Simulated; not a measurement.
## ¹⁷O NMR of the central transition in AlHO2

Cell: a computed structure from the Materials Project (it need not be an observed phase), atoms as given.

Space group Pnma (No. 62); a = 12.3929, b = 2.8885, c = 3.7181 Å.

```csv
site,Wyckoff,site symmetry,x,y,z
Al,4c,.m.,0.5681,0.2500,0.7511
H,4c,.m.,0.2252,0.7500,0.5759
O9,4c,.m.,0.9607,0.7500,0.7512
O13,4c,.m.,0.1685,0.7500,0.7589
```

One atom of each set is listed.

Level of theory: DFT, PBE, plane waves and PAW, scalar-relativistic, 420 eV cutoff, Γ-centred 2×8×7 k-points, Fermi–Dirac smearing 0.02 eV.

¹⁷O has I = 5/2 and Q = -25.58 mb (Pyykkö 2018); at 18.8 T its Larmor frequency is ν₀ = 108.6 MHz. Only the quadrupole interaction is simulated: positions count from each site's isotropic chemical shift, and J coupling is left out, as are shift anisotropy and dipolar coupling, which fast spinning averages.

The O sites: O9 (4 atoms; 4 Al at 1.89–1.96 Å); O13 (4 atoms; 1 H at 0.98 Å, 2 Al at 1.91 Å).

Fitted components of the simulated spectrum:

```json
{"component": "A", "|C_Q| (MHz)": "1.37", "η": "0.04"}
{"component": "B", "|C_Q| (MHz)": "7.00", "η": "0.56"}
```

**Question.** Which site most likely gives which component?

**Answer.** By the calculation, A is O9, B is O13. At O13 V_zz points along its shortest bond, to H (within 7°). Like point charges on the first shell alone (each adding as 1/d³) would give the same order.

Hardware: 1 thread of Arm Neoverse V2 (aarch64; 8 cores open to the job, memory cap 2.5 GiB, no GPU), a shared host with a load of 0.2 a core. Wall time 19 s, CPU time 19 s, peak memory 0.45 GiB.
